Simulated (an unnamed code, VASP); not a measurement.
# One calculation of CuO, two programs

INCAR

```
PREC = Accurate ; ENCUT = 520
EDIFF = 1E-6 ; ISMEAR = -1
SIGMA = 0.05 ; LREAL = F
LASPH = T ; NELM = 150
ALGO = Normal ; ISIF = 2
LWAVE = F ; LCHARG = F
LMAXMIX = 4 ; LDAU = T
LDAUTYPE = 2 ; LDAUL = 2 -1
LDAUU = 5.3 0 ; LDAUJ = 0 0
LDAUPRINT = 1 ; NBANDS = 16
```

KPOINTS

```
Automatic mesh
0
Gamma
  11 11 11
```

POSCAR

```
CuO
1.0
    0.0000000000      2.1165600000      2.1165600000
    2.1165600000      0.0000000000      2.1165600000
    2.1165600000      2.1165600000      0.0000000000
Cu O
1 1
Direct
    0.0294977200      0.0281008700      0.9080259900
    0.4705022800      0.4718991300      0.5919740100
```

Contents of input.yaml:

```yaml
crystal:
  lattice:
    - [0.0, 2.11656, 2.11656]
    - [2.11656, 0.0, 2.11656]
    - [2.11656, 2.11656, 0.0]
  atoms:
    - { symbol: Cu, position: [0.02949772, 0.02810087, 0.90802599] }
    - { symbol: O, position: [0.47050228, 0.47189913, 0.59197401] }
hamiltonian:
  xc: lda
  pseudopotentials: { kind: paw }
  hubbard: { sites: [{ species: Cu, l: d, u_eff: 5.3 }] }
kpoints:
  mp_grid: { grid: [11, 11, 11] }
  band_path:
    path:
      - [[0.0, 0.0, 0.0], [0.5, 0.0, 0.5], [0.5, 0.25, 0.75], [0.375, 0.375, 0.75], [0.0, 0.0, 0.0], [0.5, 0.5, 0.5], [0.625, 0.25, 0.625], [0.5, 0.25, 0.75], [0.5, 0.5, 0.5], [0.375, 0.375, 0.75]]
      - [[0.625, 0.25, 0.625], [0.5, 0.0, 0.5]]
    npoints: 14
scf:
  occupations: { method: fermi_dirac, width: 0.05 }
  n_extra_bands: 6
output:
  forces: true
  stress: true
  eigenvalues: true
  fatbands: false
  write_density: true
  write_potential: true
  elf: true
  volumetric_format: npy
```

The cell comes from a database or a generator and needn't be the stable form of this composition.

Alike in both runs: functional LDA; k mesh 11 × 11 × 11; occupations fermi-dirac, width 0.05 eV; no spin polarisation; Hubbard terms Cu d U = 5.3 eV.

|  | VASP | unnamed code |
| --- | --- | --- |
| version | VASP 6.6.1 | unnamed code |
| potentials or method | VASP PAW LDA potentials, release 64 (Cu, O) | unnamed-code PAW |
| plane-wave cutoff (eV) | 520 | 420 |
| valence electrons in the cell | 17 | 25 |
| task | single point | band structure |

```tsv
	VASP	unnamed code	unnamed code less VASP
gap on the k mesh at the Fermi level (eV)	none	none	-
pressure (GPa)	-3.6	4.4	+7.98
largest component of the traceless stress (GPa)	2.16	3.64	+1.484
rms of the force components (eV/Å)	0.365	0.547	+0.1816
```

The programs project onto different local orbitals, so the same U acts differently. Atom by atom the forces differ by 0.182 eV/Å (rms over components). A gap of «none» marks a metal or a gap that the smearing closes. The two sets of potentials don't hold the same shells in valence.

Caveats: an odd number of electrons without spin polarisation forces a metal; a magnetic or distorted state may lie lower; the run has no spin polarisation; U without spin polarisation on a metal has little footing; the pressure holds a Pulay correction of +1.0 GPa for the finite cutoff (unnamed code); the PAW data sets come from PBE, with cores solved anew for the run's functional, which leaves a small shift of forces and pressure (unnamed code).

Cost of the runs:

- unnamed code: 25 s of wall time on 2 threads of an Arm Neoverse V1, started by `dft run input.yaml --threads 2 --pin off --max-ram 5632MiB --backend cpu --events-out ev --progress --plain --runs-dir out`.

Each time is that of a single run on a host shared with other jobs, which can slow it. A run may also have computed things that aren't shown. The unnamed code was a development build.
